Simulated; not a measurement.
## Stress against strain in MoS2

```
CELL_PARAMETERS angstrom
1.58150 0.91308 6.12333
-1.58150 0.91308 6.12333
0.00000 -1.82616 6.12333
ATOMIC_POSITIONS crystal
Mo 0.00000 0.00000 0.00000
S 0.74840 0.74840 0.74840
S 0.58490 0.58490 0.58490
```

Atoms are numbered in the order listed.

The geometry is COD entry 9007661, unchecked; take it as a test cell.

All numbers below come from an electronic-structure code, DFT, PBE, all-electron LAPW, scalar-relativistic.

The runs use a Γ-centred 13×13×13 k mesh, Fermi–Dirac smearing of 0.05 eV, basis error target 0.5 meV/atom, no spin polarisation.

The strain is applied along the Cartesian axes of the cell as listed (the other components stay zero). Fractional coordinates are held (clamped ions).

σ is the change of stress from the unstrained cell, whose pressure is 9.29 GPa (positive in compression); in σ tension is positive, so slopes are stress–strain coefficients at that pressure.

Only quantities that a quadratic follows smoothly over the whole series are listed; rougher ones are left out.

```tsv
εxx = εyy	σzz (GPa)	σxx (GPa)
-0.0300	-9.11	-13.27
-0.0200	-5.77	-8.45
0.0000	0.00	0.00
0.0100	2.48	3.68
0.0200	4.72	7.03
0.0300	6.74	10.08
```

(1) Fit the series and read off the stiffness at zero strain.

(2) One run, at εxx = εyy = -0.0100, is withheld. Predict its row.

## Answers

(1) Least-squares fits y = p0 + p1 x + p2 x² to the rows give σzz (GPa): p1 = 264, p2 = -1300; σxx (GPa): p1 = 388, p2 = -1800. So C13 + C23 = 264 GPa and C11 + C12 = 388 GPa, for these axes.

(2) The fits give -2.77, -4.07; the run gave -2.74, -4.03.

Timing: 7 timed runs behind this (inputs of 3 atoms) took 2.3 to 4.7 min of wall time each (median 3.5 min), on one thread of various Arm Neoverse and Intel Xeon processors. Launch command: `dft run input.yaml --threads 1 --pin off --max-ram 4096MiB --backend cpu --events-out ev --progress --plain --runs-dir out`. The hosts were shared, and the program was a development build.
